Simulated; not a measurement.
Predict the output of the script below (unnamed code's Python interface).

Contents of `POSCAR_teptse`:
```text
TePtSe
1.0
   3.90766741    0.00000000    0.00000000
  -1.95383370    3.38413924    0.00000000
   0.00000000    0.00000000    5.34241448
Te Pt Se
1 1 1
Direct
   0.00000000    0.00000000    0.25261467
   0.33333333    0.66666667    0.99248566
   0.66666667    0.33333333    0.75489867
```

`teptse_bands.py`:
```python
"""Band structure of TePtSe."""

from pathlib import Path

import dft as az
from ase.io import read
import numpy as np

atoms = read("POSCAR_teptse", format="vasp")
structure = az.Crystal.from_ase(atoms)

# high-symmetry points in fractions of the reciprocal vectors
path = [
    ("G", (0.0, 0.0, 0.0)),
    ("M", (0.5, 0.0, 0.0)),
    ("K", (0.33333, 0.33333, 0.0)),
    ("G", (0.0, 0.0, 0.0)),
]
calc = structure.calculation()
calc = calc.occupations("fermi_dirac", width=0.05)
calc = calc.functional(az.Functional.LDA)
calc = calc.basis(470)
calc = calc.kpoints(7, 7, 5)
calc = calc.band_structure([point for _, point in path], intervals=4)
calc = calc.populations()
calc = calc.forces()
outcome = calc.run(threads=1, backend="cpu")
rep = outcome.report

print("%-22s %14.5f eV" % ("F = E - TS", rep["free_energy_ev"]))
print("%-22s %14.5f eV" % ("E", rep["internal_energy_ev"]))
print("%-22s %14.5f eV" % ("Harris-Foulkes", rep["harris_foulkes_ev"]))
print("%-22s %14.5f eV" % ("Fermi level", rep["fermi_energy_ev"]))

files = Path(outcome.write_results("tables"))
print((files / "populations.tsv").read_text())

# forces, one row an atom
print("forces (eV/A)")
for site, force in zip(outcome.lattice.sites, rep["forces_ev_ang"]):
    print(f"  {site.symbol:2s} {force[0]:9.4f} {force[1]:9.4f} {force[2]:9.4f}")

bands = outcome.band_structure()
fermi = bands.fermi_energy_ev
for spin, channel in enumerate(bands.channels):
    print("channel", spin, "- levels within 8 eV of the Fermi level")
    for i, (label, _) in enumerate(path):
        levels = channel.eigenvalues_ev[i * 4] - fermi
        print(f"  {label:3s}", " ".join(f"{e:7.3f}" for e in levels if abs(e) < 8))
```

Running `python teptse_bands.py` prints:
```text
F = E - TS               -24456.58490 eV
E                        -24456.57708 eV
Harris-Foulkes           -24456.58490 eV
Fermi level                  12.17694 eV
# site	symbol	l	j	q
# orbitals = lowdin
# n_electrons = 50.000000
# spilling = 0.004440
0	Te	0_5S	-	1.889158
0	Te	1_5P	-	3.966320
0	Te	2_4D	-	9.998669
1	Pt	0_5S	-	1.983286
1	Pt	0_6S	-	0.814303
1	Pt	1_5P	-	5.997905
1	Pt	2_5D	-	8.857351
2	Se	0_4S	-	1.911416
2	Se	1_4P	-	4.359713
2	Se	2_3D	-	9.999867

forces (eV/A)
  Te   -0.0000   -0.0000   -0.1599
  Pt   -0.0000    0.0000   -0.0702
  Se    0.0000   -0.0000    0.2301
channel 0 - levels within 8 eV of the Fermi level
  G    -6.541  -5.721  -5.721  -3.626  -3.626  -2.470  -0.657  -0.657   0.772   1.511   1.511   3.047   4.352   6.671
  M    -6.695  -5.155  -4.754  -3.842  -3.366  -3.267  -3.102  -3.051  -2.756   0.494   2.300   4.135   5.477   6.244
  K    -6.418  -5.537  -5.423  -4.368  -4.168  -3.475  -2.290  -1.693  -1.683  -0.335   0.234   3.335   7.078
  G    -6.541  -5.721  -5.721  -3.626  -3.626  -2.470  -0.657  -0.657   0.772   1.511   1.511   3.047   4.352   6.671
```

Total energies depend on the potentials; only differences at equal settings carry meaning. A total without «per atom» is that of the cell as typed. The mesh is modest for a metal, so energies can be off by several to tens of meV an atom and pressures by half a GPa or more; differences at equal mesh fare better. An absolute Fermi energy rests on an arbitrary zero of the periodic potential and has no direct meaning. The structure comes from a database of computed cells and needn't be a stable or known phase. Gaps and levels are Kohn-Sham values on a finite set of k-points, without spin-orbit coupling. Cost: of the order of 4 core-seconds.

(Lines on the test bed's own set-up are left out of the output.)
